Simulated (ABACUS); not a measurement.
Zr:

```xyz
1
Lattice="-1.8100 1.8100 1.8100 1.8100 -1.8100 1.8100 1.8100 1.8100 -1.8100" Properties=species:S:1:pos:R:3 pbc="T T T"
Zr    0.0000    0.0000    0.0000
```

This isn't the form of Zr at room conditions, which is hcp.

- Program: ABACUS 3.10.1
- Task: relaxation of cell and atoms
- Functional: LDA
- Potentials or basis: SG15 ONCV 1.2 PBE
- Cutoff: 898 eV
- Density cutoff: 3592 eV
- Basis: plane waves
- k mesh: 7 × 7 × 7
- Occupations: fermi-dirac, width 0.05 eV
- Spin: no spin polarisation

At the start: pressure -8.0 GPa; volume 23.72 Å³/atom.

**Question.** How do energy, volume and symmetry change on relaxing?

**Answer.** Over 4 steps the energy falls by 69.9 meV/atom and the volume is 21.16 Å³/atom (-10.8 %); space group Im-3m (No. 229, to 0.05 Å).

Step by step:
```
step  energy change (eV)  largest force (eV/Å)  pressure (GPa)  volume (Å³)
   1              0.0000                0.0000           -8.03        23.72
   2             -0.0399                0.0000            7.31        19.74
   3             -0.0698                0.0000           -0.12        21.18
   4             -0.0699                0.0000           -0.04        21.16
```

Final structure:
```
CELL_PARAMETERS angstrom
-1.74231 1.74231 1.74231
1.74231 -1.74231 1.74231
1.74231 1.74231 -1.74231
ATOMIC_POSITIONS crystal
Zr 0.00000 0.00000 0.00000
```

Caveat: the potentials were made for another functional, which shifts forces and pressure; the volume moved by -11 % from the deposited cell, more than functionals usually miss.

The LDA cell relaxation behind this needed 5.9 s on 4 MPI ranks of Intel Xeon Platinum 8375C (Ice Lake). The host was shared, so the time is rough.
